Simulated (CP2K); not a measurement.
Crystal: SiNi3.

```
Ni Si
1.0
     3.54200    0.00000    0.00000
     0.00000    3.54200    0.00000
     0.00000    0.00000    3.54200
Ni Si
3 1
Direct
  0.50000 0.50000 0.00000
  0.50000 0.00000 0.50000
  0.00000 0.50000 0.50000
  0.00000 0.00000 0.00000
```

- Program: CP2K 2026.2
- Task: single point
- Functional: PBEsol
- Potentials or basis: GTH_POTENTIALS Ni GTH-PBE-q18; POTENTIAL_UZH Si GTH-PBE-q4; TZVP-MOLOPT-SR-GTH, TZVP-MOLOPT-PBE-GTH basis
- Density cutoff: 8163 eV
- k mesh: 8 × 8 × 8
- Occupations: fermi-dirac, width 0.05 eV
- Spin: collinear spin, ferromagnetic start
- Starting moments: [1.0, 1.0, 1.0, 0.0] μB

On this cell: pressure -13.3 GPa; largest force zero by symmetry; net moment 0.00 μB per cell.

The same run follows on a disturbed copy (atoms moved at random, drawn with an rms of 0.05 Å):

```
CELL_PARAMETERS angstrom
3.54200 0.00000 0.00000
0.00000 3.54200 0.00000
0.00000 0.00000 3.54200
ATOMIC_POSITIONS crystal
Ni 0.48864 0.48383 0.99844
Ni 0.49304 0.99869 0.50543
Ni 0.01055 0.49736 0.48845
Si 0.99628 0.00640 0.00201
```

**Question.** What does the disturbed cell give?

**Answer.** The energy moves by +12.4 meV/atom; pressure -12.6 GPa; largest force 0.824 eV/Å; net moment 0.00 μB per cell.

Forces on the atoms (eV/Å):
```
Ni   0.494  0.465 -0.075
Ni   0.366 -0.333 -0.128
Ni  -0.760  0.109  0.298
Si  -0.110 -0.254 -0.080
```

Stress tensor (GPa, compression positive):
```
-12.78   0.08  -0.28
  0.08 -12.58   0.32
 -0.28   0.32 -12.58
```

Caveats: the potentials were made for another functional, which shifts forces and pressure; the basis of atomic orbitals isn't converged, which shifts pressures, moduli and gaps.

Of two timed runs behind this (PBEsol single point; inputs of 4 atoms), the shorter needed 2.2 min of wall time and the longer 5 min, on 3 MPI ranks of Arm Neoverse V1. Launch command: `OMP_NUM_THREADS=1 mpirun -n 3 cp2k.psmp -i sini3_scf.inp -o sini3_scf.out`. The hosts were shared, so the times are rough.
